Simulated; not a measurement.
**Migration of Ag in ZnS**

Computed with an electronic-structure code, DFT PBE, scalar-relativistic, plane waves, PAW. (420 eV cutoff, 2×2×2 k-mesh, Gaussian smearing of 0.02 eV, no spin polarisation)

Host crystal, relaxed:

```cif
data_structure
_symmetry_space_group_name_H-M 'P 1'
_symmetry_Int_Tables_number 1
_cell_length_a 3.8441
_cell_length_b 3.8441
_cell_length_c 6.3046
_cell_angle_alpha 90.000
_cell_angle_beta 90.000
_cell_angle_gamma 120.000
_cell_volume 80.68
loop_
_atom_site_label
_atom_site_type_symbol
_atom_site_fract_x
_atom_site_fract_y
_atom_site_fract_z
_atom_site_occupancy
Zn1 Zn 0.33333 0.66667 0.00027 1
Zn2 Zn 0.66667 0.33333 0.50027 1
S1 S 0.33333 0.66667 0.37473 1
S2 S 0.66667 0.33333 0.87473 1
```

In a supercell of 12 host sites with charge +1, interstitial Ag hops to an equivalent place, moving 3.15 Å between the relaxed ends. Climbing-image nudged elastic band at fixed cell with images 0 (start) to 6 (end), the path measured over all atoms, converged to 0.05 eV/Å; the order of the saddle wasn't checked, and the small cell leaves errors of about a tenth of an eV.

Supercell rows in host cell vectors: 0 0 1; -1 -2 0; 2 1 0. Ag was set at (0.000, 0.000, 0.179) of the host cell.

At the relaxed start Ag has 3 S at 2.61 Å, 3 Zn at 2.65 Å, 3 S at 2.88 Å.

(1) What barrier does the band give, and what surrounds the atom at the top?

Results:

(1) 0.80 eV at image 3, where Ag has 3 S at 2.37 Å, 3 Zn at 2.49 Å.

Cost: 1 run of about 2.3 core-minutes, on Intel Xeon 6975P-C (Granite Rapids) (shared hosts).